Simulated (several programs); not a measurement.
**Many methods on one cell: CsBrF6 (R-3)**

An 8-atom cell of CsBrF6 started from a crystallographic database, relaxed with r2SCAN in the unnamed code, was computed with several methods. It is trigonal, R-3 (No. 148); conventional cell a = 7.874 Å, c = 7.996 Å, 17.89 Å³ an atom. Cs has 12 F at 3.13–3.27 Å; Br has 6 F at 1.88 Å; F has 1 Br at 1.88 Å and 2 Cs at 3.13–3.27 Å. Spin-unpolarised throughout; all numbers are computed.

```cif
data_structure
_symmetry_space_group_name_H-M 'R-3:H'
_symmetry_Int_Tables_number 148
_cell_length_a 7.8742
_cell_length_b 7.8742
_cell_length_c 7.9957
_cell_angle_alpha 90.000
_cell_angle_beta 90.000
_cell_angle_gamma 120.000
_cell_volume 429.34
loop_
_atom_site_label
_atom_site_type_symbol
_atom_site_symmetry_multiplicity
_atom_site_Wyckoff_symbol
_atom_site_fract_x
_atom_site_fract_y
_atom_site_fract_z
_atom_site_occupancy
Cs1 Cs 3 b 0.00000 0.00000 0.50000 1
Br1 Br 3 a 0.00000 0.00000 0.00000 1
F1 F 18 f 0.54741 0.82919 0.52878 1
```

Gaps and times are for a single point on this cell; volume and bulk modulus come from each method's own relaxation or energy curve at fixed shape, which is too stiff where a cell has free coordinates or axes. Times are rough, from shared hosts (Arm Neoverse V2; Intel Xeon Platinum 8259CL CPU @ 2.50GHz), and each method has its own mesh and cell size. A double dagger marks a value from a curve with shape and coordinates held. PM6 (MOPAC), PM7 (MOPAC), GFN1-xTB (tblite), GFN2-xTB (tblite) treat a cluster of cells at its zone centre, which samples few k points: where these miss a band edge, the gap comes out too large for that reason alone. Gaps from k meshes are read at a limited set of points (mesh, symmetry points, PBE's band edges), so each method's own least gap may be somewhat smaller. Force fields have no electrons; where one was fitted to this phase, its volume and modulus reflect the fit. xTB and the PM methods were fitted mostly to molecules, and can miss a solid's gap by electronvolts. Minimal bases can be far off for gaps. Times of the plane-wave ladder aren't listed, since it ran on unlike processors and cards. GLLB-SC's gap includes the derivative discontinuity. d marks a direct gap, i an indirect one (no mark: not told apart), a dash a value that wasn't computed or didn't pass its checks.

```tsv
method	kind	gap (eV)	own volume (Å³/atom)	bulk modulus (GPa)	atoms computed	processor time
PBEsol	semilocal	–	18.63	–	8	–
ffield.eim (LAMMPS)	force field	–	–	–	8	–
light PBE (260 eV and a coarse mesh)	light plane-wave	4.01 d	–	–	8	1.4 s
GFN1-xTB (tblite)	tight binding	5.22	16.49‡	71‡	cluster	–
PM7 (MOPAC)	semi-empirical	8.02	–	–	cluster	–
GFN2-xTB (tblite)	tight binding	2.08	–	–	cluster	–
PM6 (MOPAC)	semi-empirical	8.18	–	–	cluster	–
PBE	semilocal	4.10 d	20.35	52‡	8	–
PBE/SZV (CP2K)	small basis	3.34 d	–	–	8	–
LDA	semilocal	4.07 d	16.03	–	8	–
r2SCAN	semilocal	4.33 d	17.89	67‡	8	–
PBE/DZVP (CP2K)	small basis	4.09 d	19.15‡	53‡	8	–
GLLB-SC (GPAW)	model potential	6.08	–	–	8	–
PBE+SOC	semilocal	3.88 d	–	–	8	–
HSE06	hybrid	5.26 d	–	–	8	–
PBE0	hybrid	6.02 d	–	–	8	–
Hartree-Fock	exact exchange	12.41 d	–	–	8	–
DDH-PBE0	hybrid	7.32 d	–	–	8	–
```

Against HSE06 (5.26 eV) and with closed or daggered gaps left aside, the nearest gap at the points sampled is that of GFN1-xTB (tblite) (-0.04 eV) and the farthest that of Hartree-Fock (+7.15 eV). HSE06 is only a yardstick of convenience: for gaps this wide it usually falls short of measured ones, so a larger value can be the better one.

Volumes against r2SCAN's: PBEsol +4.1 %, PBE +13.8 %, LDA -10.4 %.

Runs without a result: ffield.eim (LAMMPS) (relaxation).

Only the rows marked +SOC include spin-orbit coupling.
